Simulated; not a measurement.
## How far is PAW off for MnSn$_{2}$?

```
CELL_PARAMETERS angstrom
-3.32300 3.32300 2.71250
3.32300 -3.32300 2.71250
3.32300 3.32300 -2.71250
ATOMIC_POSITIONS crystal
Mn 0.75000 0.75000 0.00000
Mn 0.25000 0.25000 0.00000
Sn 0.15900 0.65900 0.81800
Sn 0.65900 0.84100 0.50000
Sn 0.84100 0.34100 0.18200
Sn 0.34100 0.15900 0.50000
```

Atoms are numbered in the order listed.

The cell is COD entry 1538365, as deposited and not checked against the literature; nothing was relaxed. It is an old determination, and later ones may differ.

The magnetic state is the one reached from the start moments; no search over orders was made, so it needn't be the ground state.

Spin–orbit coupling is left out, though it moves levels of the heavy atoms by tenths of an eV or more.

All numbers are computed: DFT, PBE, PAW with the program's default frozen-core files, scalar-relativistic; DFT, PBE, all-electron PAW with datasets made for the crystal, scalar-relativistic; DFT, PBE, all-electron LAPW, scalar-relativistic.

For PAW: a Γ-centred 8×8×7 k mesh, Fermi–Dirac smearing of 0.05 eV, cutoff 420 eV, spin-polarised from start moments Mn1 4, Mn2 4 μB; this mesh doesn't keep the crystal's whole symmetry, which leaves small spurious terms. The crystal-made all-electron datasets (AE datasets) take a cutoff of 260 eV at this cell. LAPW targets a basis error of 1 meV/atom. The runs share mesh, smearing and spin set-up. Plane-wave (PAW) pressures include the program's estimate of the Pulay term.

Stress and pressure are positive in compression.

Levels count from the Fermi level.

```json
{"quantity": "pressure (GPa)", "PAW": "-0.44", "AE datasets": "-0.44", "LAPW": "-0.44"}
{"quantity": "stress xx (GPa)", "PAW": "-0.20", "AE datasets": "-0.18", "LAPW": "-0.18"}
{"quantity": "stress zz (GPa)", "PAW": "-0.92", "AE datasets": "-0.95", "LAPW": "-0.95"}
{"quantity": "stress yz (GPa)", "PAW": "-0.07", "AE datasets": "-0.07", "LAPW": "-0.07"}
{"quantity": "stress xz (GPa)", "PAW": "-0.07", "AE datasets": "-0.07", "LAPW": "-0.07"}
{"quantity": "stress xy (GPa)", "PAW": "0.14", "AE datasets": "0.14", "LAPW": "0.14"}
{"quantity": "force on Sn3, x (eV/Å)", "PAW": "0.307", "AE datasets": "0.308", "LAPW": "0.308"}
{"quantity": "moment of the cell (μB)", "PAW": "4.487", "AE datasets": "4.482", "LAPW": "4.482"}
{"quantity": "highest filled spin-up level at Z (eV)", "PAW": "-1.089", "AE datasets": "-1.097", "LAPW": "-1.097"}
{"quantity": "lowest empty spin-up level at Z (eV)", "PAW": "0.207", "AE datasets": "0.209", "LAPW": "0.209"}
{"quantity": "highest filled spin-up level at X (eV)", "PAW": "-0.949", "AE datasets": "-0.958", "LAPW": "-0.958"}
{"quantity": "lowest empty spin-up level at X (eV)", "PAW": "0.285", "AE datasets": "0.284", "LAPW": "0.284"}
{"quantity": "highest filled spin-up level at Γ (eV)", "PAW": "-0.946", "AE datasets": "-0.955", "LAPW": "-0.955"}
{"quantity": "lowest empty spin-up level at Γ (eV)", "PAW": "0.061", "AE datasets": "0.067", "LAPW": "0.067"}
```

PAW's pressure differs from the LAPW value by about 0.01 GPa or less. Datasets made for the crystal and LAPW share parts of one code, so their agreement isn't an independent check.

Run times: 3 timed runs behind this (inputs of 6 atoms) took 64 s to 3.9 min of wall time each, on 2 threads (processor not recorded). The program was a development build.
